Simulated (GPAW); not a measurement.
Runs of GPAW 26.7.0 on ZrS. It takes space group Fm-3m (No. 225, cubic). Conventional cell: a = 5.250 Å, b = 5.250 Å, c = 5.250 Å, α = 90.00°, β = 90.00°, γ = 90.00°. Zr (site symmetry m-3m) is surrounded by 6 S at 2.62 Å. S (site symmetry m-3m) is surrounded by 6 Zr at 2.62 Å. 

```tsv
task	level	potentials or basis	cutoff (eV)	optimizer	fmax	max steps	convergence	eigensolver	gap on the mesh (eV)	pressure (GPa)	relaxed volume (Å³/atom)
relaxation of cell and atoms	PBEsol	PAW data sets generated in the run's folder for this functional, pw	600	BFGS	0.02 eV/Å	60	density=1e-05 forces=0.0001	-	none	0.0	17.16
relaxation of cell and atoms	PBE	GPAW PAW data sets (gpaw-data 1.2.1), pw	600	BFGS	0.02 eV/Å	60	density=1e-05 forces=0.0001	-	none	0.0	(a)
relaxation of cell and atoms	RPBE	the program's PAW data sets (release 1.2.1) made for this functional, pw	600	BFGS	0.02 eV/Å	60	density=1e-05 forces=0.0001	-	none	0.0	18.13
relaxation of cell and atoms	BLYP	PAW data sets generated in the run's folder for this functional, pw	600	BFGS	0.02 eV/Å	60	density=1e-05 forces=0.0001	davidson	none	0.1	18.74
phonons	LDA	the program's PAW data sets (release 1.2.1) made for this functional, pw	510	-	-	-	density=1e-06 eigenstates=1e-09	-	none	0.0	-
```

Alike in all rows: no spin polarisation; cell relaxed; k mesh 9 × 9 × 9; smearing fermi-dirac 0.05 eV.

Q: Fill in the values left out.

A: (a) 17.76.

Caveats: the real-space grid changes only in steps as the cell moves (some runs); the cutoff is short for stress and forces, so pressures can be off by a GPa or more (some runs).

A k mesh can miss the band edges, and the runs leave out spin-orbit coupling on Zr.

A gap of «none» marks a metal or a gap under the smearing width.

Wall time of the runs: RPBE cell relaxation (2 atoms), 40 s; PBE cell relaxation (2 atoms), 41 s; BLYP cell relaxation (2 atoms), 45 s; PBEsol cell relaxation (2 atoms), 63 s; LDA phonon run, 2.4 min. They ran on one thread of Arm Neoverse V1 or Intel Xeon 6975P-C (Granite Rapids). Each time covers all that its run computed. The hosts were shared with other jobs.
